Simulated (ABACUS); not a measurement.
Crystal: Nb2N.

```
Nb N
1.0
     3.15742    0.00000    0.00000
    -1.57871    2.73441    0.00000
     0.00000    0.00000    4.85669
Nb N
2 1
Direct
  0.33333 0.66667 0.74758
  0.66667 0.33333 0.25242
  0.00000 0.00000 0.50000
```

The cell comes from a database or a generator and needn't be the stable form of this composition.

```yaml
Program: ABACUS 3.10.1
Task: single point
Functional: PBE
Potentials_or_basis: PseudoDojo NC SR 0.4.1 PBE standard
Cutoff: 1143 eV
Density_cutoff: 4572 eV
Basis: plane waves
k_mesh: 10 × 10 × 6
Occupations: fermi-dirac, width 0.05 eV
Spin: no spin polarisation
```

On this cell: pressure -3.1 GPa; largest force 0.207 eV/Å; band gap on the k mesh none (metal or under the smearing width).

The same run follows on a disturbed copy (atoms moved at random, drawn with an rms of 0.05 Å):

```
CELL_PARAMETERS angstrom
3.15742 0.00000 0.00000
-1.57871 2.73441 0.00000
0.00000 0.00000 4.85669
ATOMIC_POSITIONS crystal
Nb 0.34167 0.66786 0.74432
Nb 0.67645 0.33404 0.25912
N 0.00906 0.00985 0.49888
```

What does the disturbed cell give?

The energy (extrapolated to zero smearing) moves by +3.3 meV/atom; pressure -1.5 GPa; largest force 0.520 eV/Å; band gap on the k mesh none (metal or under the smearing width).

Forces in eV/Å, atoms in the order of the input:
```
Nb  -0.067  0.154  0.298
Nb  -0.119  0.164 -0.479
N    0.186 -0.318  0.181
```

Stress tensor (GPa, compression positive):
```
-1.38 -0.06  0.21
-0.06 -1.42 -0.05
 0.21 -0.05 -1.68
```

Caveats: there are fewer bands than atomic start orbitals, so a level may be missed at k points of high symmetry.

Run times: of two timed runs behind this (PBE single point; inputs of 3 atoms), the shorter needed 23 s of wall time and the longer 2.3 min, on 4 MPI ranks of Intel Xeon Platinum 8375C (Ice Lake). Launch command: `OMP_NUM_THREADS=1 mpirun -np 4 abacus > log`. The hosts were shared with other jobs.
